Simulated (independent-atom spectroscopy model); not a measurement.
## Ion backscattering of La₂Ni₃

Material: La₂Ni₃, density 7.661 g/cm³ (from a cell in the Crystallography Open Database). Calculated for a thin film: kinematic factor at the mean atomic weight, Rutherford cross section in the laboratory frame with L'Ecuyer screening, area = atoms × cross section. Energy loss, isotope splitting and nuclear resonances are left out, resolution is ideal, and atoms about as light as the ion give no peak.

Conditions: 2 MeV ⁴He ions, scattering angle 170°.

```
energy (keV)  assignment  relative intensity  kinematic factor  cross section (b/sr)
        1525          Ni                36.2            0.7625                  1.02
        1784          La               100.0            0.8919                  4.22
```

Problem. How do the shares of the listed intensity compare with the atomic fractions?

Solution. La: 73.4 % of the intensity, 40.0 % of the atoms; Ni: 26.6 % of the intensity, 60.0 % of the atoms. The Rutherford cross section grows roughly as Z².
